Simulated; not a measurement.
Starting structure, 1 CF4 a cell, flat, over a top O site (HfO$_{2}$, P2_1/c (No. 14), (0 0 1) face):

```xyz
29
Lattice="5.1261 0.0000 0.0000 0.0000 5.2022 0.0000 0.0000 0.0000 29.8660" Properties=species:S:1:pos:R:3 pbc="T T T"
O     3.2540    1.2585    8.0000
O     2.7483    3.9437    8.2180
O     0.9393    1.7470    8.9365
Hf    4.3290    2.8219    9.1985
Hf    2.1113    0.2208    9.6359
O     0.3749    4.3481    9.8980
O     3.6921    1.3426   10.6164
O     3.1863    3.8596   10.8345
O     1.3774    0.8541   11.5529
Hf    4.7671    4.9814   11.8150
Hf    2.5494    2.3803   12.2523
O     0.8130    3.4552   12.5144
O     4.1313    1.2801   13.3097
O     3.6228    3.9618   13.5552
O     1.7897    1.7276   14.2186
Hf    0.0899    2.8160   14.3978
Hf    3.0267    0.2706   14.8707
O     1.2587    4.3439   15.2192
O     4.5026    1.4301   15.9289
O     4.0318    3.9738   16.2293
O     2.1652    0.9404   16.8488
Hf    0.5877    4.9601   17.0431
Hf    3.1749    2.5251   17.3618
O     1.6042    3.5697   17.9852
F     0.8297    3.5913   22.2940
C     1.9555    3.4495   21.5059
F     2.8717    4.4312   21.8309
F     2.5164    2.2059   21.7236
F     1.6042    3.5697   20.1752
```

Computed with DFT PBE+D3(BJ), scalar-relativistic, plane waves, PAW. Settings: cutoff 420 eV, Γ-centred mesh 3×3×1 on the computed 29-atom cell, Gaussian smearing of 0.05 eV; no spin polarisation. A dipole correction removes the field between periodic images along c.

Atoms 1, 2, 3, 4, 5, 6, 7, 8, 9, 10, 11, 12 (counted from 1) are held. The cell is fixed. Force threshold 0.04 eV/Å.

Task: Where does it end?

Result: The energy falls by 0.536 eV in 9 steps, to:

```
CELL_PARAMETERS angstrom
5.12610 0.00000 0.00000
0.00000 5.20218 0.00000
0.00000 0.00000 29.86601
ATOMIC_POSITIONS crystal
O 0.63479 0.24192 0.26786
O 0.53613 0.75808 0.27516
O 0.18324 0.33582 0.29922
Hf 0.84450 0.54244 0.30799
Hf 0.41188 0.04244 0.32264
O 0.07314 0.83582 0.33141
O 0.72025 0.25808 0.35547
O 0.62159 0.74192 0.36277
O 0.26870 0.16418 0.38682
Hf 0.92997 0.95756 0.39560
Hf 0.49734 0.45756 0.41024
O 0.15860 0.66418 0.41902
O 0.80612 0.24645 0.44570
O 0.70666 0.76217 0.45377
O 0.35036 0.33401 0.47635
Hf 0.01747 0.54165 0.48210
Hf 0.59034 0.05187 0.49791
O 0.24429 0.83751 0.50924
O 0.87951 0.27408 0.53346
O 0.78636 0.76266 0.54306
O 0.42489 0.17752 0.56457
Hf 0.11412 0.95373 0.57050
Hf 0.61926 0.48461 0.58120
O 0.31042 0.68308 0.60152
F 0.19168 0.68671 0.77673
C 0.39056 0.65932 0.74817
F 0.57610 0.83107 0.75783
F 0.48853 0.42186 0.75174
F 0.30590 0.69706 0.70633
```

The end is the local minimum or symmetric point that this start leads to.

Spin–orbit coupling is left out, which can shift energies with elements as heavy as these.

Cost: 1 run of about 28 core-minutes, on Arm Neoverse V2 (shared hosts).